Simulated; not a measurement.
The system is LaNiC2.

```
La Ni C
1.0
     3.99680    0.00000    0.00000
     0.00000    2.26940    3.05973
     0.00000   -2.26940    3.05973
La Ni C
1 1 2
Direct
  0.00000 0.00054 0.00054
  0.50000 0.61158 0.61158
  0.50000 0.15180 0.45108
  0.50000 0.45108 0.15180
```

The cell is a database's computed one.

Base run:

```yaml
Program: an electronic-structure code
Functional: LDA
Potentials_or_basis: all-electron LAPW, scalar-relativistic
Cutoff: 529 eV (chosen from the basis error)
Basis_error_allowed: 0.002 eV/atom
k_mesh: 7 × 7 × 7
Occupations: fermi-dirac, width 0.05 eV
Spin: collinear spin, ferromagnetic start
Starting_moments: "[0.0, 1.0, 0.0, 0.0] μB"
```

Its results: pressure -7.5 GPa; net moment 0.00 μB per cell; largest force 0.052 eV/Å.

The run is repeated on the same cell with these changes: functional from LDA to r2SCAN. What comes out?

Pressure 0.2 GPa; net moment 0.00 μB per cell; largest force 0.125 eV/Å.

Caveats: the starting moments weren't kept.

Wall-clock times with 4 atoms in the input: LDA band structure, 5.5 min; r2SCAN band structure, 7 min. They ran on 4 threads of AMD EPYC (Zen 3). Each time covers all that its run computed. The hosts were shared with other jobs. The program was a development build.
